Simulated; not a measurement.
Computed with DFT, PBEsol, PAW with the program's default frozen-core files, scalar-relativistic.

Fixed geometries (conventional cell, sites, source; prototypes and MP cells may be hypothetical) and settings:

TiAu: Pm-3m, a = 3.28 Å, b = 3.28 Å, c = 3.28 Å, α = 90.00°, β = 90.00°, γ = 90.00°; Ti 1b (0.500 0.500 0.500), Au 1a (0.000 0.000 0.000); MP-relaxed cell mp-11259; 10×10×10 k mesh, smearing 0.03 eV, cell moment 1.0 μB from parallel starts
CsAu: Pm-3m, a = 4.26 Å, b = 4.26 Å, c = 4.26 Å, α = 90.00°, β = 90.00°, γ = 90.00°; Cs 1b (0.500 0.500 0.500), Au 1a (0.000 0.000 0.000); COD 1517937, measured; 10×10×10 k mesh, smearing 0.05 eV, no spin
RbAu: Pm-3m, a = 4.10 Å, b = 4.10 Å, c = 4.10 Å, α = 90.00°, β = 90.00°, γ = 90.00°; Rb 1b (0.500 0.500 0.500), Au 1a (0.000 0.000 0.000); COD 1517938, measured; 9×9×9 k mesh, smearing 0.05 eV, no spin
ZnAu: Pm-3m, a = 3.15 Å, b = 3.15 Å, c = 3.15 Å, α = 90.00°, β = 90.00°, γ = 90.00°; Zn 1b (0.500 0.500 0.500), Au 1a (0.000 0.000 0.000); MP-relaxed cell mp-1684; 13×13×13 k mesh, smearing 0.05 eV, no spin

Semilocal functionals give too small gaps and can close them; gaps under 0.4 eV may also close off the mesh.

Spin–orbit coupling is left out, though it moves levels of the heavy atoms by tenths of an eV or more.

The table gives the Bader charge on Au.

| compound | charge | gap |
| --- | --- | --- |
| TiAu (Pm-3m) | ? | none |
| CsAu (Pm-3m) | -0.74 e | 0.89 eV |
| RbAu (Pm-3m) | -0.75 e | 0.15 eV |
| ZnAu (Pm-3m) | ? | none |

Task: Fill in "charge" for the row "TiAu (Pm-3m)".

Result: -1.35 e.

Task: Fill in "charge" for the row "ZnAu (Pm-3m)".

Result: -0.57 e.

Time and hardware: 4 timed runs behind this (inputs of 2 atoms) needed 13 to 23 s of wall time each, on one thread of Arm Neoverse V1 or Arm Neoverse V2 (where recorded). Some hosts were shared with other jobs. The program was a development build.
